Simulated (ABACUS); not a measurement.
# TiPbO3 (Pm-3m) in ABACUS: reference runs

Aim: a first look at TiPbO3 with PBE, on the cell as given and on a disturbed one.

All numbers are computed with ABACUS 3.10.1; they aren't measurements. Logs are shortened: lines on timing, memory, paths and dates and some standing lists are left out, and cuts for length are marked.

### Step 1. The crystal as given

The structure is cubic, space group Pm-3m (No. 221). Conventional cell: a = 3.969 Å, b = 3.969 Å, c = 3.969 Å, α = 90.00°, β = 90.00°, γ = 90.00°. Around Pb (site symmetry m-3m) lie 12 O at 2.81 Å. Ti (site symmetry m-3m) has 6 O at 1.98 Å as nearest neighbours. O (site symmetry 4/mmm) is surrounded by 2 Ti at 1.98 Å.

Measurements of this composition are mostly on another form, of space group No. 99.

### Step 2. Single point, PBE

Contents of INPUT:

```
INPUT_PARAMETERS
suffix              TiPbO3
calculation         scf
basis_type          pw
pseudo_dir          ./
symmetry            1
dft_functional      pbe
ecutwfc             84
pseudo_rcut         10
nspin               1
nbands              27
ks_solver           dav
smearing_method     fd
smearing_sigma      0.00367493
scf_thr             1e-08
scf_nmax            100
mixing_type         broyden
mixing_beta         0.7
cal_force           1
cal_stress          1
out_chg             1
out_pot             2
out_elf             1
```

Contents of STRU:

```
ATOMIC_SPECIES
Pb 207.2000 Pb.upf
Ti 47.8670 Ti.upf
O 15.9990 O.upf

LATTICE_CONSTANT
1.8897261246

LATTICE_VECTORS
3.9690490000 0.0000000000 0.0000000000
0.0000000000 3.9690490000 0.0000000000
0.0000000000 0.0000000000 3.9690490000

ATOMIC_POSITIONS
Direct

Pb
0.0
1
0.0000000000 0.0000000000 0.0000000000 1 1 1

Ti
0.0
1
0.5000000000 0.5000000000 0.5000000000 1 1 1

O
0.0
3
0.0000000000 0.5000000000 0.5000000000 1 1 1
0.5000000000 0.5000000000 0.0000000000 1 1 1
0.5000000000 0.0000000000 0.5000000000 1 1 1
```

Contents of KPT:

```
K_POINTS
0
Gamma
7 7 7 0 0 0
```

Potentials or basis: PseudoDojo NC SR 0.4.1 PBE standard, plane waves.

On the command line:

```
> OMP_NUM_THREADS=1 mpirun -np 4 abacus > log
```

running log:

```text
ABACUS v3.10.1

               Atomic-orbital Based Ab-initio Computation at UStc

 ------------------------------------------------------------------------------------

 READING GENERAL INFORMATION
                           global_out_dir = OUT.TiPbO3/
                           global_in_card = INPUT
                               pseudo_dir = ./
                              orbital_dir =
                                    DSIZE = 4
                                    GSIZE = 1

 READING UNITCELL INFORMATION
                                    ntype = 3
                  lattice constant (Bohr) = 1.88973
              lattice constant (Angstrom) = 1

 READING ATOM TYPE 1
                               atom label = Pb
                      L=0, number of zeta = 1
                      L=1, number of zeta = 1
                      L=2, number of zeta = 1
             number of atom for this type = 1

 READING ATOM TYPE 2
                               atom label = Ti
                      L=0, number of zeta = 1
                      L=1, number of zeta = 1
                      L=2, number of zeta = 1
             number of atom for this type = 1

 READING ATOM TYPE 3
                               atom label = O
                      L=0, number of zeta = 1
                      L=1, number of zeta = 1
                      L=2, number of zeta = 1
             number of atom for this type = 3

                        TOTAL ATOM NUMBER = 5
DIRECT COORDINATES
    atom                   x                   y                   z     mag                  vx                  vy                  vz
taud_Pb1            0.0000000000        0.0000000000        0.0000000000  0.0000        0.0000000000        0.0000000000        0.0000000000
taud_Ti1            0.5000000000        0.5000000000        0.5000000000  0.0000        0.0000000000        0.0000000000        0.0000000000
taud_O1            0.0000000000        0.5000000000        0.5000000000  0.0000        0.0000000000        0.0000000000        0.0000000000
taud_O2            0.5000000000        0.5000000000        0.0000000000  0.0000        0.0000000000        0.0000000000        0.0000000000
taud_O3            0.5000000000        0.0000000000        0.5000000000  0.0000        0.0000000000        0.0000000000        0.0000000000

                          Volume (Bohr^3) = 421.945
                             Volume (A^3) = 62.5257

 Lattice vectors: (Cartesian coordinate: in unit of a_0)
             +3.96905                  +0                  +0
                   +0            +3.96905                  +0
                   +0                  +0            +3.96905
 Reciprocal vectors: (Cartesian coordinate: in unit of 2 pi/a_0)
             +0.25195                  -0                  +0
                   -0            +0.25195                  -0
                   +0                  -0            +0.25195
 The esolver type has been set to : ksdft_pw

                PAO radial cut off (Bohr) = 10

 Read in pseudopotential file is Pb.upf
                     pseudopotential type = NC
          exchange-correlation functional = PBE
                 nonlocal core correction = 1
                        valence electrons = 14
                                     lmax = 2
                           number of zeta = 3
                     number of projectors = 6
                           L of projector = 0
[... 5 lines left out ...]
                PAO radial cut off (Bohr) = 10

 Read in pseudopotential file is Ti.upf
                     pseudopotential type = NC
          exchange-correlation functional = PBE
                 nonlocal core correction = 1
                        valence electrons = 12
                                     lmax = 2
                           number of zeta = 4
[... 7 lines left out ...]
                PAO radial cut off (Bohr) = 10

 Read in pseudopotential file is O.upf
                     pseudopotential type = NC
          exchange-correlation functional = PBE
                 nonlocal core correction = 1
                        valence electrons = 6
                                     lmax = 2
                           number of zeta = 2
                     number of projectors = 5
                           L of projector = 0
                           L of projector = 0
                           L of projector = 1
                           L of projector = 1
                           L of projector = 2
     initial pseudo atomic orbital number = 31

 SETUP THE ELECTRONS NUMBER
            electron number of element Pb = 14
      total electron number of element Pb = 14
            electron number of element Ti = 12
      total electron number of element Ti = 12
             electron number of element O = 6
       total electron number of element O = 18
            AUTOSET number of electrons:  = 44
                           occupied bands = 22
[... 69 lines left out ...]

 SETUP K-POINTS
                                    nspin = 1
                   Input type of k points = Monkhorst-Pack(Gamma)
                                   nkstot = 343
                       right hand lattice = 1
(for reciprocal lattice: )
                             BRAVAIS TYPE = 1
                     BRAVAIS LATTICE NAME = 01. Cubic P (simple)
                                    ibrav = 1
                       right hand lattice = 1
(for k-lattice: )
                             BRAVAIS TYPE = 1
                     BRAVAIS LATTICE NAME = 01. Cubic P (simple)
                                    ibrav = 1
                       right hand lattice = 1
                        ROTATION MATRICES = 48
                               nkstot_ibz = 20
K-POINTS REDUCTION ACCORDING TO SYMMETRY
     IBZ    DIRECT_X    DIRECT_Y    DIRECT_Z  WEIGHT  ibz2bz
       1  0.00000000  0.00000000  0.00000000  0.0029       0
       2  0.14285714  0.00000000  0.00000000  0.0175       1
       3  0.28571429  0.00000000  0.00000000  0.0175       2
       4  0.42857143  0.00000000  0.00000000  0.0175       3
       5  0.14285714  0.14285714  0.00000000  0.0350       8
       6  0.28571429  0.14285714  0.00000000  0.0700       9
[... 12 lines left out ...]
      19  0.42857143  0.28571429  0.42857143  0.0700     122
      20  0.42857143  0.42857143  0.42857143  0.0233     171

                               nkstot now = 20
[... K-POINTS DIRECT COORDINATES: 20 rows ...]

           k-point number in this process = 20
       minimum distributed K point number = 20
[... stars of the k points ...]

[... K-POINTS CARTESIAN COORDINATES: 20 rows ...]

[... K-POINTS DIRECT COORDINATES: 20 rows ...]

 SETUP PLANE WAVES FOR WAVE FUNCTIONS
     energy cutoff for wavefunc (unit:Ry) = 84
              fft grid for wave functions = [ 45, 45, 45 ]
                    number of plane waves = 6667
                         number of sticks = 429

 PARALLEL PW FOR WAVE FUNCTIONS
     PROC   COLUMNS(POT)             PW
        1            106           1668
        2            108           1666
        3            108           1666
        4            107           1667
 --------------- sum -------------------
        4            429           6667

 SETUP NONLOCAL PSEUDOPOTENTIALS IN PLANE WAVE BASIS
 Pb non-local projectors:
 projector 1 L=0
 projector 2 L=0
 projector 3 L=1
 projector 4 L=1
 projector 5 L=2
 projector 6 L=2
 Ti non-local projectors:
 projector 1 L=0
 projector 2 L=0
 projector 3 L=1
 projector 4 L=1
 projector 5 L=2
 projector 6 L=2
 O non-local projectors:
 projector 1 L=0
 projector 2 L=0
 projector 3 L=1
 projector 4 L=1
 projector 5 L=2
      TOTAL NUMBER OF NONLOCAL PROJECTORS = 75

 Init Non-Local PseudoPotential table :
 Init Non-Local-Pseudopotential done.

                                     npwx = 1382

 Make real space PAO into reciprocal space.
       max mesh points in Pseudopotential = 1001
     dq(describe PAO in reciprocal space) = 0.01
                                    max q = 1104

 number of pseudo atomic orbitals for Pb is 3
WARNING: norm of atomic wavefunction # 3 of atomic type Pb is 0.999464, renormalized

 number of pseudo atomic orbitals for Ti is 4
WARNING: norm of atomic wavefunction # 3 of atomic type Ti is 0.999984, renormalized
WARNING: norm of atomic wavefunction # 4 of atomic type Ti is 0.999619, renormalized

 number of pseudo atomic orbitals for O is 2

 -------------------------------------------
 SELF-CONSISTENT
 -------------------------------------------
                                 init_chg = atomic

 PW ALGORITHM --------------- ION=   1  ELEC=   1--------------------------------

 Density error is 1.9726853285
                          Error Threshold = 0.01
----------------------------------------------------------
     Energy           Rydberg                 eV
----------------------------------------------------------
 E_KohnSham     -358.1297258083      -4872.6048941705
 E_Harris       -356.7927936346      -4854.4149987689
 E_Fermi        0.8070708291         10.9807619659
----------------------------------------------------------
[... 123 lines left out ...]
 Density error is 1.86383300505e-09
                          Error Threshold = 1.69113918373e-09
----------------------------------------------------------
     Energy           Rydberg                 eV
----------------------------------------------------------
 E_KohnSham     -359.0614527387      -4885.2816894044
 E_KS(sigma->0) -359.0614527387      -4885.2816894038
 E_Harris       -359.0614042089      -4885.2810291226
 E_band         -11.6169125414       -158.0562037314
 E_one_elec     -78.0395261768       -1061.7822252247
 E_Hartree      68.3112398435        929.4220993169
 E_xc           -82.4922170646       -1122.3641927320
 E_Ewald        -266.8409493407      -3630.5573707633
 E_entropy(-TS) -0.0000000001        -0.0000000012
 E_descf        0.0000000000         0.0000000000
 E_exx          0.0000000000         0.0000000000
 E_Fermi        0.8374683142         11.3943409682
----------------------------------------------------------

 charge density convergence is achieved
 final etot is -4885.2816894 eV
 EFERMI = 11.394340968 eV
The vacuum level is 11.057122314 eV

 STATE ENERGY(eV) AND OCCUPATIONS    NSPIN == 1
 1/20 kpoint (Cartesian) = 0.0000 0.0000 0.0000 (1365 pws)
       1       -46.2240     0.00583090
       2       -22.4619     0.00583090
       3       -22.4619     0.00583090
       4       -22.4619     0.00583090
       5       -7.12325     0.00583090
       6       -6.07466     0.00583090
[... 164 lines left out ...]
      26        14.7673    7.06618e-31
      27        15.1395    4.13078e-34

[... levels at 14 further k points ...]

------------------------------------------------------------------------------------------
 TOTAL-FORCE (eV/Angstrom)
------------------------------------------------------------------------------------------
                       Pb1         0.0000000000         0.0000000000         0.0000000000
                       Ti1         0.0000000000         0.0000000000         0.0000000000
                        O1         0.0000000000         0.0000000000         0.0000000000
                        O2         0.0000000000         0.0000000000         0.0000000000
                        O3         0.0000000000         0.0000000000         0.0000000000
------------------------------------------------------------------------------------------

----------------------------------------------------------------
 TOTAL-STRESS (KBAR)
----------------------------------------------------------------
        -6.2017637921         0.0000000000        -0.0000000000
         0.0000000000        -6.2017637921        -0.0000000000
        -0.0000000000         0.0000000000        -6.2017637921
----------------------------------------------------------------
 TOTAL-PRESSURE: -6.201764 KBAR

 --------------------------------------------
 !FINAL_ETOT_IS -4885.2816894044199216 eV
 --------------------------------------------
```

Wall time 32 s (4 MPI ranks of Intel Xeon Platinum 8259CL at 2.50GHz (Skylake/Cascade Lake), shared host); peak memory 0.32 GiB.

What came out:

```yaml
Free_energy: -4885.2817 eV
Pressure: -0.6 GPa
Band_gap_on_the_k_mesh: 1.87 eV, indirect (least direct gap 1.88 eV)
```

Levels at points of the mesh, in eV from the valence-band top:
```tsv
k point	band 19	band 20	band 21	band 22	band 23	band 24	band 25	band 26
(0.00, 0.00, 0.00)	-1.21	-0.76	-0.76	-0.76	1.87	1.87	1.87	3.96
```

Caveat: there are fewer bands than atomic start orbitals, so a level may be missed at k points of high symmetry; spin-orbit coupling is left out, which as a rule narrows the gap of such compounds by several tenths of an eV; an odd mesh through Γ misses points on the zone boundary, where band edges often lie. PBE gaps usually lie below the measured ones, often by a third to a half.

(Part 1 of 2 ends here.)
